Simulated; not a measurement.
**ZrSiS from LDA upwards**

The starting cell is an entry of the Crystallography Open Database (1964):

```xyz
6
Lattice="3.5440 0.0000 0.0000 0.0000 3.5440 0.0000 0.0000 0.0000 8.0550" Properties=species:S:1:pos:R:3 pbc="T T T"
Zr    0.0000    1.7720    2.1950
Zr    1.7720    0.0000    5.8600
Si    0.0000    0.0000    0.0000
Si    1.7720    1.7720    0.0000
S     0.0000    1.7720    5.0102
S     1.7720    0.0000    3.0448
```

Atoms and cell were relaxed at zero pressure with plane-wave PAW DFT (one set of PAW datasets, made under PBE, for all functionals; 420 eV; 9×9×4 Γ-centred mesh, fermi-dirac occupations of width 0.100 eV; no spin polarisation, no spin-orbit coupling, no dispersion correction), keeping the symmetry (P4/nmm, No. 129).

Task: Which functional gives the smallest cell, and how wide is the spread?

Result: The relaxed conventional cells:

```csv
functional,a (Å),c (Å),volume (Å³/atom),formation energy (eV/atom)
LDA,3.500,7.967,16.26,-1.381
PBEsol,3.521,8.021,16.57,-1.344
PBE,3.555,8.131,17.13,-1.233
the entry,3.544,8.055,16.86,–
```

LDA gives the smallest volume and PBE the largest, 5.3 % more, the usual order, since LDA overbinds and PBE's gradient terms loosen the lattice. Against the entry's volume: LDA -3.5 %, PBEsol -1.7 %, PBE +1.6 %. No verdict is drawn from this: the entry is old or was flagged in a check, so the entry may be off as well as the functionals. The formation energies span 0.15 eV an atom, lowest under LDA.

Caveats: each relaxation keeps the start's symmetry, so a distorted cell may lie lower; computed cells are at 0 K with fixed nuclei, while the entry holds thermal expansion, often some tenths of a per cent in volume and more in soft crystals; formation energies are at zero smearing against the elements' usual phases under the same functional, gases as free molecules, uncorrected.

Cost: 4 timed runs behind this (inputs of 6 atoms) needed 19 to 26 s of wall time each, on 2 threads of Intel Xeon Platinum 8488C (Sapphire Rapids). Launch command: `dft run input.yaml --threads 2 --pin off --max-ram 5632MiB --backend cpu --events-out ev --progress --plain --runs-dir out`. The hosts were shared with other jobs. The program was a development build.
